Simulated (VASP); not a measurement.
Crystal: VS.

```
V S
1.0
     3.34000    0.00000    0.00000
    -1.67000    2.89252    0.00000
     0.00000    0.00000    5.78500
V S
2 2
Direct
  0.00000 0.00000 0.00000
  0.00000 0.00000 0.50000
  0.33333 0.66667 0.25000
  0.66667 0.33333 0.75000
```

```yaml
Program: VASP 6.6.1
Task: relaxation of cell and atoms
Functional: PBE
Potentials_or_basis: VASP PAW PBE potentials, release 64 (V_sv, S)
Cutoff: 520 eV
k_mesh: 9 × 9 × 5
Occupations: gaussian, width 0.1 eV
Spin: collinear spin, ferromagnetic start
Starting_moments: "[2.0, 2.0, 0.0, 0.0] μB"
```

At the start: pressure -3.7 GPa; volume 13.97 Å³/atom.

Q: Where does the relaxation end?

A: Over 7 steps the energy falls by 64.8 meV/atom and the volume is 13.31 Å³/atom (-4.7 %); space group P6_3/mmc (No. 194, to 0.05 Å); moment 0.00 μB per cell.

Step by step:
```tsv
step	energy change (eV)	largest force (eV/Å)	pressure (GPa)	volume (Å³)
1	0.0000	0.0000	-3.65	55.89
2	-0.2177	0.0000	1.18	53.27
3	-0.2405	0.0000	3.98	52.15
4	-0.2366	0.0000	-3.29	54.14
5	-0.2586	0.0000	0.34	53.08
6	-0.2586	0.0000	0.42	53.07
7	-0.2590	0.0000	-0.04	53.24
```

Final structure:
```xyz
4
Lattice="3.1709 0.0000 0.0000 -1.5854 2.7461 0.0000 0.0000 0.0000 6.1146" Properties=species:S:1:pos:R:3 pbc="T T T"
V     0.0000    0.0000    0.0000
V     0.0000    0.0000    3.0573
S     0.0000    1.8307    1.5286
S     1.5854    0.9154    4.5859
```

Run time: the PBE cell relaxation behind this (4 atoms in its input) took 4.2 min of wall time on one MPI rank of Intel Xeon 6975P-C (Granite Rapids). The command was `mpirun -np 1 vasp_std > vasp.out`. The host was shared with other jobs.
